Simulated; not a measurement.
Crystal: TiS.

```
CELL_PARAMETERS angstrom
3.26717 0.00000 0.00000
-1.63359 2.82945 0.00000
0.00000 0.00000 3.21706
ATOMIC_POSITIONS crystal
Ti 0.66667 0.33333 0.00000
S 0.00000 0.00000 0.50000
```

The cell comes from a database or a generator and needn't be the stable form of this composition.

```yaml
Program: an electronic-structure code
Task: relaxation of cell and atoms
Functional: B3LYP
Potentials_or_basis: built-in PAW
Cutoff: "420 eV (not typed: the program's choice for these potentials)"
k_mesh: 5 × 5 × 4
Occupations: fermi-dirac, width 0.05 eV
Spin: no spin polarisation
```

At the start: volume 14.87 Å³/atom.

Q: Where does the relaxation end?

A: It ends after 5 steps and the volume is 15.22 Å³/atom (+2.3 %); space group P-6m2 (No. 187, to 0.05 Å).

The path:
| step | energy change (eV) | largest force (eV/Å) | volume (Å³) |
| --- | --- | --- | --- |
| 1 | 0.0000 | 0.0000 | 29.74 |
| 2 | -0.0050 | 0.0000 | 30.48 |
| 3 | -0.0073 | 0.0000 | 30.42 |
| 4 | -0.0074 | 0.0000 | 30.44 |
| 5 | -0.0075 | 0.0000 | 30.44 |

Final structure:
```cif
data_structure
_symmetry_space_group_name_H-M 'P 1'
_symmetry_Int_Tables_number 1
_cell_length_a 3.3005
_cell_length_b 3.3005
_cell_length_c 3.2265
_cell_angle_alpha 90.000
_cell_angle_beta 90.000
_cell_angle_gamma 120.000
_cell_volume 30.44
loop_
_atom_site_label
_atom_site_type_symbol
_atom_site_fract_x
_atom_site_fract_y
_atom_site_fract_z
_atom_site_occupancy
Ti1 Ti 0.66667 0.33333 0.00000 1
S1 S 0.00000 0.00000 0.50000 1
```

Caveat: the k mesh is coarse (spacing up to 0.49 Å⁻¹), so the values aren't converged, least of all with exact exchange; the plane-wave basis is chosen anew once the cell has moved, so the energies of steps on either side of that aren't comparable; the PAW data sets come from PBE, with cores solved anew for the run's functional, which leaves a small shift of forces and pressure.

The B3LYP cell relaxation behind this (2 atoms in its input) took 67 s (wall time) on one NVIDIA H100 GPU, with 2 threads of AMD EPYC 7R13 (Zen 3). The host was shared, and the program was a development build.
